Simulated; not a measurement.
# BaHCl: computed DOS

```cif
data_structure
_symmetry_space_group_name_H-M 'P 1'
_symmetry_Int_Tables_number 1
_cell_length_a 4.4080
_cell_length_b 4.4080
_cell_length_c 7.2020
_cell_angle_alpha 90.000
_cell_angle_beta 90.000
_cell_angle_gamma 90.000
_cell_volume 139.94
loop_
_atom_site_label
_atom_site_type_symbol
_atom_site_fract_x
_atom_site_fract_y
_atom_site_fract_z
_atom_site_occupancy
Ba1 Ba 0.00000 0.50000 0.21500 1
Ba2 Ba 0.50000 0.00000 0.78500 1
H1 H 0.00000 0.00000 0.00000 1
H2 H 0.50000 0.50000 0.00000 1
Cl1 Cl 0.00000 0.50000 0.65000 1
Cl2 Cl 0.50000 0.00000 0.35000 1
```

The runs use the primitive cell with vectors (4.408, 0.000, 0.000), (0.000, 4.408, 0.000), (0.000, 0.000, 7.202) Å, to which the k mesh refers.

The cell is COD entry 9009159, as deposited and not checked against the literature; nothing was relaxed.

No spin–orbit coupling, which matters for the heavy atoms here.

Level of theory: DFT, PBE, all-electron LAPW, scalar-relativistic.

The runs use a Γ-centred 6×6×4 k mesh, Fermi–Dirac smearing of 0.02 eV, basis error target 0.5 meV/atom, no spin polarisation.

States per eV and cell, averaged over 0.6 eV, from -11.7 to 5.5 eV, with energies (bin centres) from the valence-band top; empty bins are left out. The partial columns, the largest 5 alone, are projections on Löwdin-orthogonalised atomic shells (those that the program's projection atoms carry: the occupied ones and, for some elements, an empty d or f shell; other empty shells have no column), summed over atoms of an element. Weights on diffuse s and p shells depend on that basis and aren't pure angular character.

```tsv
E (eV)	total	Ba 5p	Cl 3p	H 1s	Ba 6s	Cl 3s
-11.5	0.41	0.38	0.01	0.02	0.00	0.00
-10.9	19.59	18.79	0.25	0.18	0.04	0.32
-3.1	4.91	0.09	4.25	0.12	0.35	0.01
-2.5	8.34	0.12	7.75	0.11	0.19	0.01
-1.9	6.76	0.09	6.47	0.05	0.04	0.00
-0.7	0.20	0.01	0.03	0.12	0.03	0.00
-0.1	6.47	0.19	0.53	4.99	0.30	0.02
3.5	0.08	0.00	0.00	0.00	0.00	0.00
4.1	0.58	0.00	0.00	0.00	0.00	0.00
4.7	5.36	0.01	0.06	0.02	0.69	0.05
5.3	5.79	0.01	0.07	0.04	0.46	0.04
```

Q: Which of the resolved shells contributes most in the top eV of the valence band?

A: H 1s, with 77 % of all states there; Cl 3p follows with 8 %.

Run time: the run behind this (6 atoms in its input) took 15 s of wall time on 2 threads (processor not recorded). The program was a development build.
